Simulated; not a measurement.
K2LiH6N3, one structure, two calculations

Cell: a Materials Project structure (computed, not necessarily an observed phase), atoms as given.

```cif
data_K2LiH6N3
_symmetry_space_group_name_H-M 'P4_2/m'
_symmetry_Int_Tables_number 84
_cell_length_a 7.0041
_cell_length_b 7.0041
_cell_length_c 12.0058
_cell_angle_alpha 90.000
_cell_angle_beta 90.000
_cell_angle_gamma 90.000
loop_
_atom_site_label
_atom_site_type_symbol
_atom_site_symmetry_multiplicity
_atom_site_Wyckoff_symbol
_atom_site_fract_x
_atom_site_fract_y
_atom_site_fract_z
K1 K 4 i 0.0000 0.5000 0.3474
K5 K 2 a 0.0000 0.0000 0.5000
K7 K 2 f 0.5000 0.5000 0.2500
Li Li 4 j 0.6433 0.3522 0.5000
H13 H 8 k 0.6792 0.7250 0.4330
H21 H 8 k 0.8182 0.1610 0.2928
H29 H 8 k 0.6533 0.0820 0.3735
N37 N 4 j 0.7067 0.6380 0.5000
N41 N 8 k 0.7206 0.2066 0.3510
```

One atom of each set is listed.

First run. Level of theory: DFT, PBE, plane waves and PAW, scalar-relativistic, 420 eV cutoff, Γ-centred 4×4×3 k-points, Fermi–Dirac smearing 0.02 eV.

```json
{"site": "K1", "V_zz (10²¹ V/m²)": "-1.32", "η": "0.53"}
{"site": "K5", "V_zz (10²¹ V/m²)": "-3.04", "η": "0.20"}
{"site": "K7", "V_zz (10²¹ V/m²)": "2.05", "η": "0.00"}
{"site": "Li", "V_zz (10²¹ V/m²)": "0.14", "η": "0.83"}
{"site": "H13", "V_zz (10²¹ V/m²)": "3.74", "η": "0.12"}
{"site": "H21", "V_zz (10²¹ V/m²)": "3.75", "η": "0.13"}
{"site": "H29", "V_zz (10²¹ V/m²)": "3.75", "η": "0.12"}
{"site": "N37", "V_zz (10²¹ V/m²)": "-7.14", "η": "0.86"}
{"site": "N41", "V_zz (10²¹ V/m²)": "-7.71", "η": "0.77"}
```

Second run. The same atoms and settings, except that the functional is r2SCAN and the cutoff is 500 eV.

**Question.** Given the first result, estimate the second.

**Answer.** 

```csv
site,V_zz,η,change of V_zz
K1,-1.36,0.51,-0.04
K5,-3.14,0.22,-0.10
K7,2.20,0.00,+0.15
Li,0.14,0.83,0.00
H13,3.71,0.13,-0.03
H21,3.72,0.14,-0.03
H29,3.72,0.13,-0.03
N37,-7.56,0.84,-0.42
N41,-8.15,0.75,-0.44
```

The largest change of V_zz is on N41, from -7.71 to -8.15. In per cent, |V_zz| changes by +3 to +7 on K, -1 on H, +6 on N (all sites that start above 0.5).

With these PAW files V_zz is typically within 2 to 3 % of all-electron values, but misses above 10 % occur on Li.

Of two timed runs behind this (inputs of 48 atoms), the shorter took 2 min of wall time and the longer 4 min, on one thread of Arm Neoverse V1. Launch command: `dft run input.yaml --threads 1 --pin off --max-ram 2560MiB --backend cpu --events-out ev --progress --plain --runs-dir out`. The hosts were shared, and the program was a development build.
